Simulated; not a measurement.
**Two inputs for CeSiO₄**

This input was run with an electronic-structure code:

```yaml
crystal:
  lattice:
    - [-3.4782, 3.4782, 3.09765]
    - [3.4782, -3.4782, 3.09765]
    - [3.4782, 3.4782, -3.09765]
  atoms:
    - { symbol: Ce, position: [0.75, 0.25, 0.5] }
    - { symbol: Ce, position: [0.0, 0.0, 0.0] }
    - { symbol: Si, position: [0.25, 0.75, 0.5] }
    - { symbol: Si, position: [0.5, 0.5, 0.0] }
    - { symbol: O, position: [0.1506225189, 0.3311748179, 0.819447701] }
    - { symbol: O, position: [0.0811748179, 0.7617271169, 0.680552299] }
    - { symbol: O, position: [0.5117271169, 0.3311748179, 0.180552299] }
    - { symbol: O, position: [0.0811748179, 0.4006225189, 0.319447701] }
    - { symbol: O, position: [0.5993774811, 0.9188251821, 0.680552299] }
    - { symbol: O, position: [0.6688251821, 0.8493774811, 0.180552299] }
    - { symbol: O, position: [0.2382728831, 0.9188251821, 0.319447701] }
    - { symbol: O, position: [0.6688251821, 0.4882728831, 0.819447701] }
kpoints:
  mp_grid: { grid: [5, 5, 5], shift: [0.5, 0.5, 0.5] }
scf:
  occupations: { method: fermi_dirac, width: 0.02 }
hamiltonian:
  xc: pbe
  pseudopotentials: { kind: paw }
  dispersion: d3bj
output:
  forces: true
  stress: true
  populations: true
  efg: { quadrupole_moments_barn: { O: -0.02558 }, contact_densities: true }
total_charge: 1
```

```sh
dft run input.yaml --threads 1 --pin off --max-ram 2560MiB --backend cpu --events-out ev --progress --plain --runs-dir out
```

It converged. Of its output the block on the nuclei alone is shown, without the SCF iterations, energies, forces and stress (one atom of each set):

```
--- PAW observables at the nuclei: V_zz in 10²¹ V/m², potentials from the cell's mean, atoms counted from 1 ---
  atom   1  Ce V_zz =    -3.250844   η = 0.0000   by run symmetry: allowed
            electrostatic potential = -10130.201669 V   contact ρ = 2443448.365814 e/Å³
  atom   3  Si V_zz =    -1.829125   η = 0.0000   by run symmetry: allowed
            electrostatic potential = -1361.085174 V   contact ρ = 12802.551757 e/Å³
  atom   5  O  V_zz =    +2.690765   η = 0.5252   by run symmetry: allowed   C_q = -1.6643 MHz
            electrostatic potential = -624.749583 V   contact ρ = 2157.278259 e/Å³
```

Task: Can these gradients be trusted, and how do they compare with a run on standard settings?

Result: Only as results of these settings. Against the standard input the change is `kpoints.mp_grid.shift`: not typed → [0.5, 0.5, 0.5]; `total_charge`: not typed → 1; `hamiltonian.dispersion`: not typed → d3bj. A site carries the number of its first atom; V_zz in 10²¹ V/m².

| site | V_zz standard | η standard | V_zz here | η here |
| --- | --- | --- | --- | --- |
| Ce | -0.054 | 0.00 | -3.25 | 0.00 |
| Si | -1.81 | 0.00 | -1.83 | 0.00 |
| O | 4.19 | 0.54 | 2.69 | 0.53 |

The largest change of V_zz is on Ce, from -0.054 to -3.25. In per cent, |V_zz| changes by -36 on O (all sites that start above 2). The dispersion term itself leaves the density as it is. The changed cell holds a charge of +1 on a uniform background, so it isn't the neutral crystal. It has an odd number of electrons and no spin polarisation, so the extra carrier is shared by both spins and spread out, where a real one carries spin and can localise. The gap no longer holds the Fermi energy in the changed run, so its gradients also hang on the k-mesh and the smearing.

On the reference run: At this cell the PBE pressure is 7 GPa, so with PBE the cell would grow if it were relaxed. Without spin–orbit coupling the gradients at and beside Ce can be off by some per cent, at some sites by more.

Of two timed runs behind this (inputs of 12 atoms), the shorter took 17 s of wall time and the longer 38 s, on one thread of Arm Neoverse V2. The hosts were shared with other jobs. The program was a development build.
